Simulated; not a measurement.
Crystal: ZrS2.

```
CELL_PARAMETERS angstrom
3.69138 0.00000 0.00000
-1.84569 3.19683 0.00000
0.00000 0.00000 6.04108
ATOMIC_POSITIONS crystal
Zr 0.00000 0.00000 0.00000
S 0.33333 0.66667 0.23791
S 0.66667 0.33333 0.76209
```

The cell is a database's computed one.

```yaml
Program: an electronic-structure code
Task: relaxation of cell and atoms
Functional: revPBE
Potentials_or_basis: built-in PAW
Cutoff: "420 eV (not typed: the program's choice for these potentials)"
k_mesh: 8 × 8 × 5
Occupations: fermi-dirac, width 0.05 eV
Spin: no spin polarisation
```

At the start: volume 23.76 Å³/atom.

Task: Where does the relaxation end?

Result: It ends after 14 steps and the volume is 31.82 Å³/atom (+33.9 %); space group P-3m1 (No. 164, to 0.05 Å).

Step by step:
```csv
step,energy change (eV),largest force (eV/Å),volume (Å³)
1,0.0000,0.0990,71.29
2,-0.0368,0.0340,76.97
3,-0.0601,0.0559,79.45
4,-0.0708,0.0846,82.68
5,-0.0744,0.0055,85.23
6,-0.0745,0.0110,86.04
7,-0.0745,0.0003,85.98
8,-0.0817,0.0021,85.98
9,-0.0847,0.0099,88.46
10,-0.0867,0.0378,91.96
11,-0.0870,0.0025,92.83
12,-0.0871,0.0145,95.30
13,-0.0871,0.0007,95.47
14,-0.0886,0.0002,95.47
```

Final structure:
```
Zr S
1.0
     3.71222    0.00000    0.00000
    -1.85611    3.21487    0.00000
     0.00000    0.00000    7.99997
Zr S
1 2
Direct
  0.00000 0.00000 0.00000
  0.33333 0.66667 0.18094
  0.66667 0.33333 0.81906
```

Caveat: the volume moved by over 15 %; the plane-wave basis is chosen anew once the cell has moved, so the energies of steps on either side of that aren't comparable; this functional lacks dispersion, which binds the layers, so the pressure and a relaxed spacing across them are unreliable, and here the layers came unbound; the PAW data sets come from PBE, with cores solved anew for the run's functional, which leaves a small shift of forces and pressure.

Run time: the revPBE cell relaxation behind this (3 atoms in its input) took 77 s of wall time on 2 threads of Intel Xeon at 2.5 GHz (Skylake/Cascade Lake), with a peak memory of 0.43 GiB. Command: `dft run input.yaml --threads 2 --pin off --max-ram 5632MiB --backend cpu --events-out ev --progress --plain --runs-dir out`. The host was shared, so the time is rough. The program was a development build.
